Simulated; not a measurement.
Gradients around a point defect in TiO2 with Zr replacing Ti

Defect: Zr replacing Ti, neutral cell, 36 atoms; a supercell of TiO2 (rutile type, P4_2/mnm) built from a COD entry, with the ions relaxed around the defect (PBE).

```cif
data_ZrTi11O24
_symmetry_space_group_name_H-M 'Pmmm'
_symmetry_Int_Tables_number 47
_cell_length_a 6.4969
_cell_length_b 6.4969
_cell_length_c 8.8770
_cell_angle_alpha 90.000
_cell_angle_beta 90.000
_cell_angle_gamma 90.000
loop_
_atom_site_label
_atom_site_type_symbol
_atom_site_symmetry_multiplicity
_atom_site_Wyckoff_symbol
_atom_site_fract_x
_atom_site_fract_y
_atom_site_fract_z
Zr Zr 1 a 0.0000 0.0000 0.0000
Ti2 Ti 2 q 0.0000 0.0000 0.3383
Ti4 Ti 1 f 0.5000 0.5000 0.0000
Ti5 Ti 2 t 0.5000 0.5000 0.3339
Ti7 Ti 2 s 0.5000 0.0000 0.1693
Ti8 Ti 1 d 0.5000 0.0000 0.5000
Ti10 Ti 2 r 0.0000 0.5000 0.1689
Ti11 Ti 1 g 0.0000 0.5000 0.5000
O13 O 2 i 0.3128 0.0000 0.0000
O14 O 4 w 0.3046 0.0000 0.3343
O16 O 2 k 0.8052 0.5000 0.0000
O17 O 4 x 0.8030 0.5000 0.3352
O19 O 4 v 0.5000 0.3043 0.1666
O20 O 2 p 0.5000 0.3040 0.5000
O22 O 4 u 0.0000 0.7982 0.1794
O23 O 2 n 0.0000 0.8031 0.5000
```

One atom of each set is listed.

All values are calculated (DFT, PBE, plane waves and PAW (field gradients read without the response of the frozen cores, which leaves them typically 4 to 6 % off), scalar-relativistic, 420 eV cutoff, Γ-centred 4×4×3 k-points, Fermi–Dirac smearing 0.01 eV), not measured.

Conventions: |V_zz| ≥ |V_yy| ≥ |V_xx|, η = (V_xx − V_yy)/V_zz, C_Q = eQV_zz/h.

Moments used: Q(91Zr) = -176.0 mb; Q(17O) = -25.58 mb; Q(47Ti) = 302.0 mb.

(1) List the sites by distance from the defect with their parameters.

Results:

(1) The run is not spin-polarised.

```json
{"site": "Zr", "atoms alike": "1", "distance (Å)": "0.00", "V_zz (10²¹ V/m²)": "7.91", "η": "0.04", "C_Q (MHz)": "-33.7"}
{"site": "O13", "atoms alike": "2", "distance (Å)": "2.03", "V_zz (10²¹ V/m²)": "-1.55", "η": "0.71", "C_Q (MHz)": "0.960"}
{"site": "O22", "atoms alike": "4", "distance (Å)": "2.06", "V_zz (10²¹ V/m²)": "2.65", "η": "0.43", "C_Q (MHz)": "-1.64"}
{"site": "Ti2", "atoms alike": "2", "distance (Å)": "3.00", "V_zz (10²¹ V/m²)": "3.08", "η": "0.35", "C_Q (MHz)": "22.5"}
{"site": "O16", "atoms alike": "2", "distance (Å)": "3.49", "V_zz (10²¹ V/m²)": "2.37", "η": "0.85", "C_Q (MHz)": "-1.46"}
{"site": "O14", "atoms alike": "4", "distance (Å)": "3.57", "V_zz (10²¹ V/m²)": "-2.51", "η": "0.94", "C_Q (MHz)": "1.55"}
{"site": "Ti8", "atoms alike": "1", "distance (Å)": "5.50", "V_zz (10²¹ V/m²)": "-2.23", "η": "0.30", "C_Q (MHz)": "-16.3"}
{"site": "O20", "atoms alike": "2", "distance (Å)": "5.84", "V_zz (10²¹ V/m²)": "-2.67", "η": "0.93", "C_Q (MHz)": "1.65"}
```

The nearest sites are listed, then the nearest (where missing) and the farthest of each element: 8 of 16 sites, with |V_zz| up to 3.09 on the others.

In the pure host the sites of O and Ti aren't cubic and carry a gradient already, which isn't given here, so their values aren't the defect's effect alone.

The impurity has 6 O at 2.03–2.06 Å.

The defect repeats with the cell of 36 atoms, so it feels its images. O16, Ti8 and O20 lie about as near to a second image as to the first, so V_zz and η there (zeros too) aren't those beside a lone defect. The relaxation keeps the site symmetry mmm of the start, so the impurity can't leave its site; a start off the site could end lower. Without spin–orbit coupling (the program notes it for Zr) the gradients can shift by some per cent, and by up to a factor of two, as the program warns. The cell keeps the host's lattice, and with the defect in it the PBE pressure is 10 GPa. Where η is near 1 the sign of V_zz means little.

Cost: the run behind this (36 atoms in its input) took 2.1 min of wall time on 4 threads of Arm Neoverse V1, with a peak memory of 2.2 GiB. The command was `dft run input.yaml --threads 4 --pin off --max-ram 8192MiB --backend cpu --events-out ev --progress --plain --runs-dir out`. The machine was shared with other jobs. The program was a development build.
